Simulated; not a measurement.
**Ir: properties at the relaxed cell, part 1 of 2**

Aim: for Ir, compute bands, density of states and charges, compare with the cell as listed and measure the bulk modulus from energies at several volumes.

The COD entry's cell or inner coordinates are ideal or old and differ from later refinements, so a difference from it is no clean test against experiment.

Computed with an electronic-structure code (DFT PBE, scalar-relativistic, plane waves, PAW, unless a step's input says otherwise).

4 further runs of the same task are left out: 1 that didn't finish, 3 set aside as unsound or not needed.

**Measured values to compare with.**

Iridium (fcc metal, Fm-3m): electronic spectra and dielectric response

Iridium is a face-centred cubic metal held together largely by a broad, partly filled 5d band that crosses the Fermi level, so its low-energy optical response joins free-carrier and interband parts. Reflectivity of a sputtered polycrystalline film on oxidised silicon at room temperature, analysed by Kramers–Kronig transformation and Drude–Lorentz fitting, gives a bound-charge dielectric constant at zero frequency of 48 ± 10 [3]. This excludes the Drude term and corresponds to the interband part of a calculated response. Because the crystal is cubic, the film gives the same optical information as a single crystal [3]. The interband absorption peaks include those at 1.0, 1.9, 3.1 and 4.2 eV; they are assigned to transitions from occupied to empty 5d bands with the help of a calculated density of states [3].

Valence-band photoemission on iridium powder places the d-band centre at −3.99 eV relative to the Fermi level [4]. The spectrum samples occupied states only, so a centre taken over the whole d band would lie higher.

The empty 5d states appear at the L₃ edge. The fitted white-line maximum of a powder at room temperature is at 11218.1 ± 0.1 eV [1], while the first derivative for a metal foil gives a threshold of 11215.8 eV [2]. The two mark different points of the edge and need not coincide.

For the metallic component of the 4f₇/₂ and 4f₅/₂ core levels, photoemission gives about 61.0 and 64.0 eV in an anodised Ir(Ni) film on glassy carbon [5], and 60.8 and 63.8 eV in a partly oxidised film grown by atomic layer deposition on NiO/Ni/ZrO₂/n-Si [6]. The spin-orbit splitting is 3.0 eV in both.

Sources

[1] "Spin-Orbit Coupling in Iridium-Based 5d Compounds Probed by X-ray Absorption Spectroscopy" (2012, arXiv:1205.6540)
[2] "Iridium Single Atoms to Nanoparticles: Nurturing the Local Synergy with Cobalt‐Oxide Supported Palladium Nanoparticles for Oxygen Reduction Reaction" (2024, doi:10.1002/advs.202404076)
[3] "Dielectric constants of Ir, Ru, Pt, and IrO2: Contributions from bound charges" (2006, arXiv:cond-mat/0607027)
[4] "Sub-10-nm-sized Au@AuxIr1−x metal-core/alloy-shell nanoparticles as highly durable catalysts for acidic water splitting" (2024, doi:10.1093/nsr/nwae056)
[5] "Oxygen Evolution Reaction at IrO2/Ir(Ni) Film Electrodes Prepared by Galvanic Replacement and Anodization: Effect of Precursor Ni Film Thickness" (2019, doi:10.3390/molecules24112095)
[6] "Atomically dispersed iridium catalysts on silicon photoanode for efficient photoelectrochemical water splitting" (2023, doi:10.1038/s41467-023-36335-0)

The values used for the comparison:

From “Phase stability and electronic structure of iridium metal at the megabar range”, 2019, pmc:6586894, for a powder of Ir: bulk modulus 339 ± 3 GPa.

The runs below are set against these values where they give the same quantity.

### Step 1. The starting structure

It takes space group Fm-3m (No. 225, cubic). Conventional cell: a = 3.871 Å, b = 3.871 Å, c = 3.871 Å, α = 90.00°, β = 90.00°, γ = 90.00°. Ir (site symmetry m-3m) is surrounded by 12 Ir at 2.74 Å.

Coordinates:

```
CELL_PARAMETERS angstrom
0.00000 1.93533 1.93533
1.93533 0.00000 1.93533
1.93533 1.93533 0.00000
ATOMIC_POSITIONS crystal
Ir 0.00000 0.00000 0.00000
```

It is the result of an earlier relaxation at this level (volume 14.50 Å³/atom; gap on the mesh: none (metal)).

### Step 2. Static run: bands, density of states and charges

Contents of input.yaml:

```yaml
crystal:
  lattice:
    - [0.0, 1.9353304886, 1.9353304886]
    - [1.9353304886, 0.0, 1.9353304886]
    - [1.9353304886, 1.9353304886, 0.0]
  atoms:
    - { symbol: Ir, position: [0.0, 0.0, 0.0] }
basis:
  ecutwfc: 420
kpoints:
  mp_grid: { grid: [18, 18, 18] }
  band_path:
    path:
      - [[0.0, 0.0, 0.0], [0.5, 0.0, 0.5], [0.625, 0.25, 0.625]]
      - [[0.375, 0.375, 0.75], [0.0, 0.0, 0.0], [0.5, 0.5, 0.5], [0.5, 0.25, 0.75], [0.5, 0.0, 0.5]]
    npoints: 14
hamiltonian:
  xc: pbe
scf:
  occupations: { method: gaussian, width: 0.1 }
  n_extra_bands: 6
output:
  forces: true
  stress: true
  eigenvalues: true
  populations: true
  dos: { projected: true, de: 0.02, nscf_kmesh: { grid: [27, 27, 27] } }
  bader: true
  write_density: true
  write_potential: true
  elf: true
  volumetric_format: npy
```

Started as:

```bash
dft run input.yaml --threads 1 --pin off --max-ram 2560MiB --backend cpu --events-out ev --progress --plain --runs-dir out
```

What it wrote, shortened:

```text
Warning: RAYON_NUM_THREADS=1 ignored (pool sized by the plan → 1); use --threads N
scf.n_extra_bands = 6 over 9 filled bands (N_el = 17.0): the run solves 15 bands
[...]
Pseudopotentials: kind: paw
Pseudopotential: Ir, paw, valence charge 17, recommended cutoff 420 eV (normal), Ir.paw
Functional definition: PBE
[...]
Crystal: 1 atoms, lattice volume = 14.498 Å³
Basis set: ecut = 420 eV, 283 PW (Γ), exchange–correlation on 40×40×40 points (8 copies of the dense FFT grid, shifted against one another)
Bands: 15, of which v1, the nominal top of the filled ones, is band 9 counted from 1 (8 counted from 0)
Symmetry: 48 space group operations
Space group: Fm-3m (ITA 225), of the structure as read, at distance tolerance 2.4e-5 Å
k-points: 195 of 5832
[...]
SCF iter   1: F=—  HF=-11935.312705 eV  |F-HF|=—  |Δ(HF+E_count)|=         —  Δρ=3.93e-3  dr2=2.99e-4  ethr=1.77e-3  ⟨swp⟩=5.0  Hψ=15219  notcnv=0  defer=108
[...]
SCF iter   6: F=-11935.313394 eV  HF=-11935.313394 eV  |F-HF|=2.18e-11  |Δ(HF+E_count)|=   1.11e-7  Δρ=1.02e-6  dr2=5.37e-11  ethr=5.88e-10  ⟨swp⟩=10.5  Hψ=16321  notcnv=0
[...]
NSCF: frozen V_eff on 86 k-points
NSCF: frozen V_eff on 560 k-points
SCF converged after 6 iterations
Free energy (F): -11935.313394 eV
[...]
E sigma→0 (E₀):  -11935.310743 eV
Entropy (-TS):   -0.005302 eV (-5.302 meV/atom)
Fermi energy:    25.076870 eV
[...]
--- Forces (eV/Å), atoms counted from 1 ---
  atom   1  Ir    -0.00000000     0.00000000    -0.00000000
[...]
--- Stress (GPa, compression-positive) ---
       -0.020470       0.000000       0.000000
        0.000000      -0.020470       0.000000
        0.000000       0.000000      -0.020470
  P = ⅓ Tr σ = -0.0205 GPa (-0.205 kbar)
--- Band table (eV; the first three rows and the last of 195) ---
  k-point 0: bands = ["-67.7589", "-24.2657", "-24.2657", "-24.2657", "14.1761", "21.2968", "21.2968", "21.2968", "23.8886", "23.8886", "38.7149", "44.0913", "44.0913", "44.0913", "49.4800"]
[...]
--- Löwdin populations: 1 site ---
  site symbol       q [e]
     0     Ir     16.8021
  spilling = 0.011639 (of n_electrons = 17.000000)
--- Bader charges: 1 site ---
  site symbol  charge [e]  shift [e]
     0     Ir      0.0000     0.0000
  estimated error of the sums over rays = 6.3e-7 e
```

Run time: 11 s. Hardware: 1 thread of Arm Neoverse V1, shared host; peak memory 0.32 GiB.

Site by site:

```tsv
atom	Löwdin electrons	Bader charge (e)	Bader volume (Å³)
Ir1	16.80	+0.00	14.5
```

The Löwdin counts miss 0.20 of the 17 electrons, which the atomic orbitals do not span, so they are no charges.

From bands.tsv, the levels nearest the Fermi level at the path's corners, in eV from the Fermi level:

```tsv
point	band 5	band 6	band 7	band 8	band 9	band 10	band 11
Γ	-10.90	-3.78	-3.78	-3.78	-1.19	-1.19	13.64
X	-7.68	-7.12	0.80	1.39	1.39	1.64	10.17
U	-6.74	-5.82	-2.83	-0.89	0.56	6.11	7.49
K	-6.74	-5.82	-2.83	-0.89	0.56	6.11	7.49
Γ	-10.90	-3.78	-3.78	-3.78	-1.19	-1.19	13.64
L	-7.89	-3.88	-3.88	-0.75	0.83	0.83	7.00
W	-6.08	-4.75	-4.75	-1.77	1.40	7.90	8.82
X	-7.68	-7.12	0.80	1.39	1.39	1.64	10.17
```

Counts of states by energy window (eV from the Fermi level), total and by projection:

```
from  to  total  Ir 6s  Ir 5d
  -8  -7   0.65   0.25   0.40
  -7  -6   1.20   0.17   1.01
  -6  -5   0.99   0.03   0.93
  -5  -4   1.23   0.06   1.14
  -4  -3   1.64   0.09   1.49
  -3  -2   1.01   0.05   0.91
  -2  -1   1.14   0.04   1.06
  -1   0   0.90   0.03   0.85
   0   1   1.31   0.03   1.26
   1   2   0.50   0.06   0.42
   2   3   0.28   0.08   0.14
   3   4   0.28   0.10   0.10
   4   5   0.26   0.10   0.06
   5   6   0.22   0.10   0.03
```

Below -8 eV lie 8 or so more states.

Axes a, b and c in the maps are those of this run's conventional cell (a, b, c = 3.871, 3.871, 3.871 Å).

Density in a lattice plane of the grid's cell (edges 3.87 and 3.87 Å, at 0.000 of the third edge), which holds Ir.

Ten even steps from ' ' (0.17 e/Å³) to '@' (9.00 e/Å³):
```
@@@@%%**==..                          ..==**%%@@
%%%%**==::..                          ..::==**%%
++++==::..                              ..::==++
::::....                                  ....::
                                                
                  ....::::::....                
                ..::==++++++==::..              
              ..::==**%%%%%%**==::..            
              ..==**%%@@@@@@%%**==..            
              ::==##@@@@@@@@@@##==::            
              ..==**%%@@@@@@%%**==..            
              ..::==**%%%%%%**==::..            
                ..::==++++++==::..              
                  ....::::::....                
                                                
::::....                                  ....::
++++==::..                              ..::==++
%%%%**==::..                          ..::==**%%
@@@@%%**==..                          ..==**%%@@
@@@@@@##==::                          ::==##@@@@
```
Columns run along the first of these edges and rows up along the second, over one cell in 24 and 20 even steps from the bottom left corner. Atoms in the plane (fractional): Ir at (0.00, 0.00), Ir at (0.50, 0.50).

ELF in the same plane.

Values, 12 rows by 12 columns:
```
0.58 0.66 0.57 0.31 0.25 0.20 0.17 0.20 0.25 0.31 0.57 0.66
0.66 0.57 0.38 0.30 0.30 0.25 0.24 0.25 0.30 0.30 0.38 0.57
0.37 0.31 0.30 0.36 0.30 0.31 0.37 0.31 0.30 0.36 0.30 0.31
0.24 0.25 0.30 0.30 0.38 0.57 0.66 0.57 0.38 0.30 0.30 0.25
0.17 0.20 0.25 0.31 0.57 0.66 0.58 0.66 0.57 0.31 0.25 0.20
0.14 0.17 0.24 0.37 0.66 0.58 0.27 0.58 0.66 0.37 0.24 0.17
0.17 0.20 0.25 0.31 0.57 0.66 0.58 0.66 0.57 0.31 0.25 0.20
0.24 0.25 0.30 0.30 0.38 0.57 0.66 0.57 0.38 0.30 0.30 0.25
0.37 0.31 0.30 0.36 0.30 0.31 0.37 0.31 0.30 0.36 0.30 0.31
0.66 0.57 0.38 0.30 0.30 0.25 0.24 0.25 0.30 0.30 0.38 0.57
0.58 0.66 0.57 0.31 0.25 0.20 0.17 0.20 0.25 0.31 0.57 0.66
0.27 0.58 0.66 0.37 0.24 0.17 0.14 0.17 0.24 0.37 0.66 0.58
```
Columns run along the first of these edges and rows up along the second, over one cell in 12 and 12 even steps from the bottom left corner. Atoms in the plane (fractional): Ir at (0.00, 0.00), Ir at (0.50, 0.50).

Both are smooth fields of the valence electrons: close to the nuclei they are not physical.

### Step 3. The cell as listed, for comparison

Contents of input.yaml:

```yaml
crystal:
  lattice:
    - [0.0, 1.9156, 1.9156]
    - [1.9156, 0.0, 1.9156]
    - [1.9156, 1.9156, 0.0]
  atoms:
    - { symbol: Ir, position: [0.0, 0.0, 0.0] }
basis:
  ecutwfc: 420
kpoints:
  mp_grid: { grid: [18, 18, 18] }
hamiltonian:
  xc: pbe
scf:
  occupations: { method: gaussian, width: 0.1 }
output:
  forces: true
  stress: true
  eigenvalues: true
  populations: true
```

Started as:

```bash
dft run input.yaml --threads 1 --pin off --max-ram 2560MiB --backend cpu --events-out ev --progress --plain --runs-dir out
```

What it wrote, shortened:

```text
[...]
SCF converged after 6 iterations
Free energy (F): -11935.298092 eV
[...]
E sigma→0 (E₀):  -11935.295597 eV
Entropy (-TS):   -0.004990 eV (-4.990 meV/atom)
Fermi energy:    26.068870 eV
[...]
--- Forces (eV/Å), atoms counted from 1 ---
  atom   1  Ir     0.00000000    -0.00000000     0.00000000
[...]
--- Stress (GPa, compression-positive) ---
       11.546117       0.000000       0.000000
        0.000000      11.546117      -0.000000
        0.000000      -0.000000      11.546117
  P = ⅓ Tr σ = 11.5461 GPa (115.461 kbar)
--- Band table (eV; the first three rows and the last of 195) ---
  k-point 0: bands = ["-66.8605", "-23.3378", "-23.3378", "-23.3378", "14.8391", "22.1044", "22.1044", "22.1044", "24.8258", "24.8258", "39.6140", "45.1617", "45.1617"]
[...]
--- Löwdin populations: 1 site ---
  site symbol       q [e]
     0     Ir     16.8027
  spilling = 0.011609 (of n_electrons = 17.000000)
```

Run time: 2.6 s. Hardware: 1 thread of Arm Neoverse V1, shared host; peak memory 0.29 GiB.

Site by site:

```tsv
atom	Löwdin electrons
Ir1	16.80
```

The Löwdin counts miss 0.20 of the 17 electrons, which the atomic orbitals do not span, so they are no charges.

### Step 4. Volume × 0.97

input.yaml: that of step 3 with these lines changed.

```diff
@@ -2,5 +2,5 @@
   lattice:
-    - [0.0, 1.9156, 1.9156]
-    - [1.9156, 0.0, 1.9156]
-    - [1.9156, 1.9156, 0.0]
+    - [0.0, 1.9157803591, 1.9157803591]
+    - [1.9157803591, 0.0, 1.9157803591]
+    - [1.9157803591, 1.9157803591, 0.0]
   atoms:
@@ -19,2 +19 @@
   eigenvalues: true
-  populations: true
```

Started as:

```bash
dft run input.yaml --threads 1 --pin off --max-ram 2560MiB --backend cpu --events-out ev --progress --plain --runs-dir out
```

What it wrote, shortened:

```text
Warning: RAYON_NUM_THREADS=1 ignored (pool sized by the plan → 1); use --threads N
[...]
[... 3 set-up lines as earlier in the session ...]
[...]
Crystal: 1 atoms, lattice volume = 14.063 Å³
Basis set: ecut = 420 eV, 283 PW (Γ), exchange–correlation on 40×40×40 points (8 copies of the dense FFT grid, shifted against one another)
Bands: 13, of which v1, the nominal top of the filled ones, is band 9 counted from 1 (8 counted from 0)
[... 2 set-up lines as earlier in the session ...]
k-points: 195 of 5832
[...]
SCF iter   1: F=—  HF=-11935.297553 eV  |F-HF|=—  |Δ(HF+E_count)|=         —  Δρ=4.01e-3  dr2=3.46e-4  ethr=1.77e-3  ⟨swp⟩=5.0  Hψ=12777  notcnv=0
[...]
SCF iter   6: F=-11935.298376 eV  HF=-11935.298376 eV  |F-HF|=1.27e-11  |Δ(HF+E_count)|=   5.10e-9  Δρ=6.85e-7  dr2=1.21e-11  ethr=2.05e-10  ⟨swp⟩=3.2  Hψ=8769  notcnv=0
[...]
SCF converged after 6 iterations
Free energy (F): -11935.298376 eV
[...]
E sigma→0 (E₀):  -11935.295879 eV
Entropy (-TS):   -0.004992 eV (-4.992 meV/atom)
Fermi energy:    26.059623 eV
[...]
--- Forces (eV/Å), atoms counted from 1 ---
  atom   1  Ir     0.00000000     0.00000000    -0.00000000
[...]
--- Stress (GPa, compression-positive) ---
       11.431811       0.000000       0.000000
        0.000000      11.431811      -0.000000
        0.000000      -0.000000      11.431811
  P = ⅓ Tr σ = 11.4318 GPa (114.318 kbar)
--- Band table (eV; the first three rows and the last of 195) ---
  k-point 0: bands = ["-66.8689", "-23.3465", "-23.3465", "-23.3465", "14.8329", "22.0969", "22.0969", "22.0969", "24.8171", "24.8171", "39.6057", "45.1518", "45.1518"]
[...]
```

Run time: 2.1 s. Hardware: 1 thread of Arm Neoverse V1, shared host; peak memory 0.29 GiB.

### Step 5. The cell scaled to 1.03 of its volume

input.yaml: that of step 4 with these lines changed.

```diff
@@ -2,5 +2,5 @@
   lattice:
-    - [0.0, 1.9157803591, 1.9157803591]
-    - [1.9157803591, 0.0, 1.9157803591]
-    - [1.9157803591, 1.9157803591, 0.0]
+    - [0.0, 1.9544934228, 1.9544934228]
+    - [1.9544934228, 0.0, 1.9544934228]
+    - [1.9544934228, 1.9544934228, 0.0]
   atoms:
```

Started as:

```bash
dft run input.yaml --threads 1 --pin off --max-ram 2560MiB --backend cpu --events-out ev --progress --plain --runs-dir out
```

What it wrote, shortened:

```text
[...]
SCF converged after 6 iterations
Free energy (F): -11935.299999 eV
[...]
E sigma→0 (E₀):  -11935.297189 eV
Entropy (-TS):   -0.005620 eV (-5.620 meV/atom)
Fermi energy:    24.150336 eV
[...]
--- Forces (eV/Å), atoms counted from 1 ---
  atom   1  Ir    -0.00000000    -0.00000000    -0.00000000
[...]
--- Stress (GPa, compression-positive) ---
       -9.555474       0.000000       0.000000
       -0.000000      -9.555474       0.000000
       -0.000000       0.000000      -9.555474
  P = ⅓ Tr σ = -9.5555 GPa (-95.555 kbar)
--- Band table (eV; the first three rows and the last of 195) ---
  k-point 0: bands = ["-68.5985", "-25.1309", "-25.1309", "-25.1309", "13.5606", "20.5403", "20.5403", "20.5403", "23.0128", "23.0128", "37.8685", "43.0823", "43.0823"]
[...]
```

Run time: 2.1 s. Hardware: 1 thread of Arm Neoverse V1, shared host; peak memory 0.29 GiB.

### Step 6. Point at V/V0 = 0.94

Contents of input.yaml:

```yaml
crystal:
  lattice:
    - [0.0, 1.8958228624, 1.8958228624]
    - [1.8958228624, 0.0, 1.8958228624]
    - [1.8958228624, 1.8958228624, 0.0]
  atoms:
    - { symbol: Ir, position: [0.0, 0.0, 0.0] }
basis:
  ecutwfc: 420
kpoints:
  mp_grid: { grid: [18, 18, 18] }
hamiltonian:
  xc: pbe
scf:
  occupations: { method: gaussian, width: 0.1 }
output:
  forces: true
  stress: true
  eigenvalues: true
  write_density: true
  write_potential: true
  elf: true
  volumetric_format: npy
```

Started as:

```bash
dft run input.yaml --threads 1 --pin off --max-ram 2560MiB --backend cpu --events-out ev --progress --plain --runs-dir out
```

What it wrote, shortened:

```text
Warning: RAYON_NUM_THREADS=1 ignored (pool sized by the plan → 1); use --threads N
[...]
[... 3 set-up lines as earlier in the session ...]
[...]
Crystal: 1 atoms, lattice volume = 13.628 Å³
Basis set: ecut = 420 eV, 283 PW (Γ), exchange–correlation on 36×36×36 points (8 copies of the dense FFT grid, shifted against one another)
Bands: 13, of which v1, the nominal top of the filled ones, is band 9 counted from 1 (8 counted from 0)
[... 2 set-up lines as earlier in the session ...]
k-points: 195 of 5832
[...]
SCF iter   1: F=—  HF=-11935.248550 eV  |F-HF|=—  |Δ(HF+E_count)|=         —  Δρ=4.28e-3  dr2=4.66e-4  ethr=1.77e-3  ⟨swp⟩=5.0  Hψ=12796  notcnv=0
[...]
SCF iter   6: F=-11935.249262 eV  HF=-11935.249262 eV  |F-HF|=3.64e-12  |Δ(HF+E_count)|=  8.84e-10  Δρ=7.57e-7  dr2=2.69e-11  ethr=2.68e-11  ⟨swp⟩=5.5  Hψ=12737  notcnv=0
[...]
SCF converged after 6 iterations
Free energy (F): -11935.249262 eV
[...]
E sigma→0 (E₀):  -11935.246914 eV
Entropy (-TS):   -0.004694 eV (-4.694 meV/atom)
Fermi energy:    27.103595 eV
[...]
--- Forces (eV/Å), atoms counted from 1 ---
  atom   1  Ir    -0.00000000    -0.00000000    -0.00000000
[...]
--- Stress (GPa, compression-positive) ---
       25.167171      -0.000000       0.000000
        0.000000      25.167171       0.000000
        0.000000       0.000000      25.167171
  P = ⅓ Tr σ = 25.1672 GPa (251.672 kbar)
--- Band table (eV; the first three rows and the last of 195) ---
  k-point 0: bands = ["-65.9243", "-22.3685", "-22.3685", "-22.3685", "15.5353", "22.9444", "22.9444", "22.9444", "25.8029", "25.8029", "40.5446", "46.2684", "46.2684"]
[...]
```

Wall time 2.9 s (1 thread of Arm Neoverse V1, shared host); peak memory 0.29 GiB.

The maps below are laid out on this run's own conventional cell (a, b, c = 3.792, 3.792, 3.792 Å).

Density in a lattice plane of the grid's cell (edges 3.79 and 3.79 Å, at 0.000 of the third edge), which holds Ir.

Ten even steps from ' ' (0.19 e/Å³) to '@' (9.01 e/Å³):
```
@@@@%%**==::                          ::==**%%@@
@@%%##++--..                          ..--++##%%
**++==::..                              ..::==++
::::....                                  ....::
                                                
                  ....::::::....                
                ..::==++**++==::..              
              ..--++##%%@@%%##++--..            
              ::==**%%@@@@@@%%**==::            
              ::==##@@@@@@@@@@##==::            
              ::==**%%@@@@@@%%**==::            
              ..--++##%%@@%%##++--..            
                ..::==++**++==::..              
                  ....::::::....                
                                                
::::....                                  ....::
**++==::..                              ..::==++
@@%%##++--..                          ..--++##%%
@@@@%%**==::                          ::==**%%@@
@@@@@@##==::                          ::==##@@@@
```
Columns run along the first of these edges and rows up along the second, over one cell in 24 and 20 even steps from the bottom left corner. Atoms in the plane (fractional): Ir at (0.00, 0.00), Ir at (0.50, 0.50).

ELF in the same plane.

Ten even steps from ' ' (0.15) to '@' (0.70):
```
++**%%@@%%**--::....          ....::--**%%@@%%**
@@@@@@%%##==::::::....      ....::::::==##%%@@@@
@@@@%%##++--::::::::..........::::::::--++##%%@@
####++==--::------::::::::::::::------::--==++##
==----::::------::::----==----::::------::::----
::::::::------::--==++######++==--::------::::::
......::::::::--++##%%@@@@@@%%##++--::::::::....
    ....::::::==##%%@@@@@@@@@@%%##==::::::....  
      ....::--**%%@@%%**++**%%@@%%**--::....    
      ....::==##@@@@##==::==##@@@@##==::....    
      ....::--**%%@@%%**++**%%@@%%**--::....    
    ....::::::==##%%@@@@@@@@@@%%##==::::::....  
......::::::::--++##%%@@@@@@%%##++--::::::::....
::::::::------::--==++######++==--::------::::::
==----::::------::::----==----::::------::::----
####++==--::------::::::::::::::------::--==++##
@@@@%%##++--::::::::..........::::::::--++##%%@@
@@@@@@%%##==::::::....      ....::::::==##%%@@@@
++**%%@@%%**--::....          ....::--**%%@@%%**
::==##@@@@##==::....          ....::==##@@@@##==
```
Columns run along the first of these edges and rows up along the second, over one cell in 24 and 20 even steps from the bottom left corner. Atoms in the plane (fractional): Ir at (0.00, 0.00), Ir at (0.50, 0.50).

Both are smooth fields of the valence electrons: close to the nuclei they are not physical.

(Continued in part 2 of 2.)
